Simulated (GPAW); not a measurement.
Runs of GPAW 26.7.0 on SnS2 (Berndtite-2T). It takes space group P-3m1 (No. 164, trigonal). Conventional cell: a = 3.639 Å, b = 3.639 Å, c = 5.868 Å, α = 90.00°, β = 90.00°, γ = 120.00°. Around Sn (site symmetry -3m) lie 6 S at 2.56 Å. Around S (site symmetry 3m) lie 3 Sn at 2.56 Å. 

```csv
task,level,potentials or basis,spin,cell,k mesh,band path,band points,spin axis theta (degrees),spin axis phi (degrees),soc after scf,gap on the mesh (eV),pressure (GPa),relaxed volume (Å³/atom),largest force (eV/Å)
band structure,PBEsol,"PAW data sets generated in the run's folder for this functional, pw","SOC, no magnetisation",as given,6 × 6 × 4,"GMKGALHA,LM,KH",100,54.7,45,second variation,1.37,0.9,-,0.06
relaxation of cell and atoms,PBE+D3(BJ),"GPAW PAW data sets (gpaw-data 1.2.1), pw",off,relaxed,8 × 8 × 5,-,-,-,-,-,1.34,0.0,22.47,-
relaxation of cell and atoms,PBE+D4,"GPAW PAW data sets (gpaw-data 1.2.1), pw",off,relaxed,8 × 8 × 5,-,-,-,-,-,1.34,0.0,22.45,-
band structure,revPBE,"the program's PAW data sets (release 1.2.1) made for this functional, pw",off,as given,8 × 8 × 5,"GMKGALHA,LM,KH",60,-,-,-,(c),(a),-,0.24
relaxation of cell and atoms,RPBE,"the program's PAW data sets (release 1.2.1) made for this functional, pw",off,relaxed,8 × 8 × 5,-,-,-,-,-,1.64,0.0,30.42,-
band structure,RPBE,"the program's PAW data sets (release 1.2.1) made for this functional, pw",off,as given,8 × 8 × 5,"GMKGALHA,LM,KH",100,-,-,-,(b),6.1,-,0.26
```

Alike in all rows: cutoff (eV) 600; smearing fermi-dirac 0.05 eV.

Problem. Estimate the missing entries.

Solution. (a) 5.5; (b) 1.56; (c) 1.54.

Caveats: spin-orbit coupling is left out, which moves the levels of the heavy elements (some runs); this functional lacks dispersion, which binds the layers, so the pressure and a relaxed spacing across them are unreliable (some runs); the real-space grid changes only in steps as the cell moves (some runs); an odd mesh through Γ misses points on the zone boundary, where band edges often lie (some runs); spin-orbit coupling was added after a scalar SCF, so levels and gaps hold it while energy, forces, pressure and moments don't (some runs); this program's spin-orbit splittings come out too wide for heavy elements (some runs); the volume moved by over 15 % at a fixed basis, so the end points are rough (some runs).

A k mesh can miss the band edges, and rows without SOC leave out spin-orbit coupling on Sn.

Wall time of the runs with 3 atoms in the input: revPBE band structure, 91 s; PBEsol band structure, 2 min; RPBE band structure, 2.1 min; PBE+D3(BJ) cell relaxation, 7.5 min; RPBE cell relaxation, 12 min; PBE+D4 cell relaxation, 15 min. They ran on one thread of Arm Neoverse V1. Each time covers all that its run computed. The hosts were shared with other jobs.
